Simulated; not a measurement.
Input and command of a calculation (plane waves; scalar-relativistic PAW potentials unless the input names others):

```yaml
crystal:
  lattice:
    - [-3.032862721, 3.032862721, 2.4638923942]
    - [3.032862721, -3.032862721, 2.4638923942]
    - [3.032862721, 3.032862721, -2.4638923942]
  atoms:
    - { symbol: Ta, position: [0.1607193767, 0.6607193767, 0.8214387533] }
    - { symbol: Ta, position: [0.6607193767, 0.8392806233, 0.5] }
    - { symbol: Ta, position: [0.3392806233, 0.1607193767, 0.5] }
    - { symbol: Ta, position: [0.8392806233, 0.3392806233, 0.1785612467] }
    - { symbol: Co, position: [0.75, 0.75, 0.0] }
    - { symbol: Co, position: [0.25, 0.25, 0.0] }
basis:
  ecutwfc: 420
  xc_grid: 1
kpoints:
  mp_grid: { grid: [10, 10, 10] }
hamiltonian:
  xc: pbe
scf:
  occupations: { method: gaussian, width: 0.1 }
  convergence: { dr2_threshold: 1.0e-11 }
output:
  forces: true
  eigenvalues: true
  stress: true
```

```bash
dft run input.yaml --threads 1 --pin off --max-ram 2560MiB --backend cpu --events-out ev --progress --plain --runs-dir out
```

Abridged log:
```
Basis set: ecut = 420 eV, 1753 PW (Γ)
Bands: 52, of which v1, the nominal top of the filled ones, is band 43 counted from 1 (42 counted from 0)
Symmetry: 16 space group operations
k-points: 102 of 1000
SCF iter   1: F=—  HF=-49982.813459 eV  |F-HF|=—  |Δ(HF+E_count)|=         —  Δρ=7.35e-3  dr2=2.96e-2  ethr=1.77e-3  ⟨swp⟩=4.5  Hψ=17621  notcnv=0
SCF iter   2: F=—  HF=-49982.808633 eV  |F-HF|=—  |Δ(HF+E_count)|=   4.83e-3  Δρ=3.91e-3  dr2=1.55e-2  ethr=3.44e-5  ⟨swp⟩=1.4  Hψ=6241  notcnv=0
SCF iter   3: F=—  HF=-49982.806251 eV  |F-HF|=—  |Δ(HF+E_count)|=   2.38e-3  Δρ=9.29e-4  dr2=1.39e-3  ethr=1.81e-5  ⟨swp⟩=1.4  Hψ=5162  notcnv=0
SCF iter   4: F=—  HF=-49982.805972 eV  |F-HF|=—  |Δ(HF+E_count)|=   2.79e-4  Δρ=3.20e-4  dr2=9.68e-5  ethr=1.61e-6  ⟨swp⟩=2.0  Hψ=6957  notcnv=0
SCF iter   5: F=—  HF=-49982.805962 eV  |F-HF|=—  |Δ(HF+E_count)|=   1.05e-5  Δρ=8.57e-5  dr2=4.24e-6  ethr=1.13e-7  ⟨swp⟩=2.1  Hψ=6273  notcnv=0
SCF iter   6: F=—  HF=-49982.805978 eV  |F-HF|=—  |Δ(HF+E_count)|=   1.66e-5  Δρ=1.36e-5  dr2=1.36e-7  ethr=4.93e-9  ⟨swp⟩=2.2  Hψ=6961  notcnv=0
SCF iter   7: F=—  HF=-49982.805978 eV  |F-HF|=—  |Δ(HF+E_count)|=   3.42e-8  Δρ=6.03e-6  dr2=2.79e-8  ethr=1.58e-10  ⟨swp⟩=2.0  Hψ=8338  notcnv=0
SCF iter   8: F=—  HF=-49982.805978 eV  |F-HF|=—  |Δ(HF+E_count)|=  3.93e-10  Δρ=9.97e-7  dr2=8.65e-10  ethr=3.24e-11  ⟨swp⟩=2.0  Hψ=6464  notcnv=0
SCF iter   9: F=—  HF=-49982.805978 eV  |F-HF|=—  |Δ(HF+E_count)|=  3.06e-10  Δρ=2.82e-7  dr2=3.96e-11  ethr=1.01e-12  ⟨swp⟩=2.0  Hψ=8676  notcnv=0
SCF iter  10: F=-49982.805978 eV  HF=-49982.805978 eV  |F-HF|=0.00e0  |Δ(HF+E_count)|=  1.46e-11  Δρ=2.79e-8  dr2=4.31e-13  ethr=1.00e-12  ⟨swp⟩=10.2  Hψ=24356  notcnv=0
SCF 1 converged in 10 iterations: F = -49982.805978 eV  dr2 = 4.31e-13
SCF converged after 10 iterations
Free energy (F): -49982.805978 eV
Harris-Foulkes:  -49982.805978 eV  (|F-HF|=0.00e0)
Internal energy: -49982.783736 eV  (E = F + TS)
E sigma→0 (E₀):  -49982.794857 eV
Entropy (-TS):   -0.022242 eV (-3.707 meV/atom)
Fermi energy:    19.598347 eV
--- Forces (eV/Å), atoms counted from 1 ---
  atom   1  Ta    -0.00060119    -0.00060119     0.00000000
  atom   2  Ta     0.00060119    -0.00060119     0.00000000
  atom   3  Ta    -0.00060119     0.00060119     0.00000000
  atom   4  Ta     0.00060119     0.00060119     0.00000000
  atom   5  Co     0.00000000     0.00000000     0.00000000
  atom   6  Co     0.00000000     0.00000000     0.00000000
--- Stress (GPa, compression-positive) ---
        7.232181       0.000000       0.000000
        0.000000       7.232181       0.000000
        0.000000       0.000000       7.220327
  P = ⅓ Tr σ = 7.2282 GPa (72.282 kbar)
```

Apart from outputs, empty bands and the relaxation, which only the reference makes, the input differs from a reference run on usual settings in basis.xc_grid: not typed → 1; scf.convergence.dr2_threshold: not typed → 1e-11. The reference, at the same geometry, ended its own course with pressure 7.23 GPa, largest force 0.001 eV/Å, no gap on the mesh. This run converged in 10 SCF iterations with an energy at zero smearing within 0.01 meV/atom of the reference's, pressure 7.23 GPa, largest force 0.001 eV/Å, no gap on the mesh.

Time: 19 s on 1 thread of Intel(R) Xeon(R) Platinum 8488C (Sapphire Rapids) (shared host), peak memory 0.64 GiB.